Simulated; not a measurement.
# GeSe2: do energies and stresses tell the same story?

All numbers below come from an electronic-structure code, DFT PBE, scalar-relativistic, plane waves, PAW.

Plane waves to 420 eV, a k mesh through Γ of 6×6×6 on the computed 6-atom cell and Gaussian smearing (0.02 eV); no spin polarisation.

Relaxed cell: I-42d, a = 6.067 Å, b = 6.067 Å, c = 9.651 Å, α = 90.00°, β = 90.00°, γ = 90.00°, 6 atoms in the primitive cell. This form isn't the usual stable structure of the compound.

Energies at zero smearing and pressures from the stress tensor, at volumes with shape and atoms relaxed:
| V (Å³/atom) | E − E(first) (meV/atom) | P (GPa) |
| --- | --- | --- |
| 26.056 | 0.00 | 2.301 |
| 26.944 | -10.88 | 1.603 |
| 27.832 | -18.07 | 0.993 |
| 28.720 | -22.08 | 0.462 |
| 29.609 | -23.35 | 0.004 |
| 30.497 | -22.30 | -0.415 |
| 31.385 | -19.28 | -0.736 |
| 32.569 | -12.72 | -1.104 |

Question: Check P = −dE/dV between neighbouring volumes, and get the bulk modulus from the pressures alone.

Answer: With 1 eV/Å³ = 160.2 GPa:
| middle V (Å³/atom) | −ΔE/ΔV (GPa) | mean P (GPa) |
| --- | --- | --- |
| 26.500 | 1.962 | 1.952 |
| 27.388 | 1.298 | 1.298 |
| 28.276 | 0.723 | 0.728 |
| 29.164 | 0.230 | 0.233 |
| 30.053 | -0.191 | -0.205 |
| 30.941 | -0.543 | -0.575 |
| 31.977 | -0.887 | -0.920 |

The two differ by 0.032 GPa at most. The mean of two end pressures misses the average over a step by about ΔV² P″/12, up to 0.012 GPa here; with that taken off 0.044 GPa remains, from the finite cutoff, the mesh or the relaxation's tolerance. Around V = 29.609 Å³/atom, the two neighbours give B = −V ΔP/ΔV = 29.609 × 0.876 / 1.777 = 14.6 GPa, against B0 = 13.8 GPa from the Birch–Murnaghan fit of the energies.

Wall-clock times with 6 atoms in the input, where recorded: PBE cell relaxation, 20 s on 4 threads of Arm Neoverse V1; PBE fixed-volume relaxation (5 runs), 62 to 70 s each on 2 threads of Arm Neoverse V2; PBE single point, 2 min on 2 threads of Arm Neoverse V2. Launch command of the longest: `dft run input.yaml --threads 2 --pin off --max-ram 5120MiB --backend cpu --events-out ev --progress --plain --runs-dir out`. Each time covers all that its run computed. The hosts were shared, and the program was a development build.
